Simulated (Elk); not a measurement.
AlPt: equation of state with LDA

Crystal: AlPt.

```
Pt Al
1.0
     3.09155    0.00000    0.00000
     0.00000    3.09155    0.00000
     0.00000    0.00000    3.09155
Pt Al
1 1
Direct
  0.50000 0.50000 0.50000
  0.00000 0.00000 0.00000
```

Measurements of this composition are mostly on another form, of space group No. 198.

| Quantity | Value |
| --- | --- |
| Program | Elk 11.2.3 (patched build) |
| Task | equation of state |
| Functional | LDA |
| Potentials or basis | APW+lo converged |
| rgkmax | 10 |
| k mesh | 9 × 9 × 9 |
| Occupations | fermi-dirac, width 0.05 eV |
| Spin | no spin polarisation |
| Local orbitals added to the species files | ["Al d"] |
| Muffin-tin radii | Al 2.08, Pt 2.65 bohr |
| gmaxvr | 20 |
| lmaxapw | 10 |
| lmaxo | 8 |
| nrmtscf | 1.5 |
| nxlo | 2 |
| lorbcnd | yes |
| nempty | 8 |
| epspot | 1e-06 |
| epsengy | 1e-05 |
| maxscl | 120 |
| tforce | yes |

The equilibrium volume is 14.04 Å³/atom. The bulk modulus is 213 GPa and the pressure derivative of the bulk modulus is 4.8.

Energy against volume, from the lowest point:
| volume (Å³/atom) | energy (meV/atom) |
| --- | --- |
| 13.888 | 0.04 |
| 14.183 | 0.00 |
| 14.478 | 7.76 |
| 14.774 | 22.42 |
| 15.069 | 43.18 |
| 15.365 | 69.36 |
| 15.660 | 100.29 |

All runs of the series together: 4.7 min on 2 threads of Arm Neoverse V1 (shared host).

Spin-orbit coupling is left out, which matters for the levels of Pt.
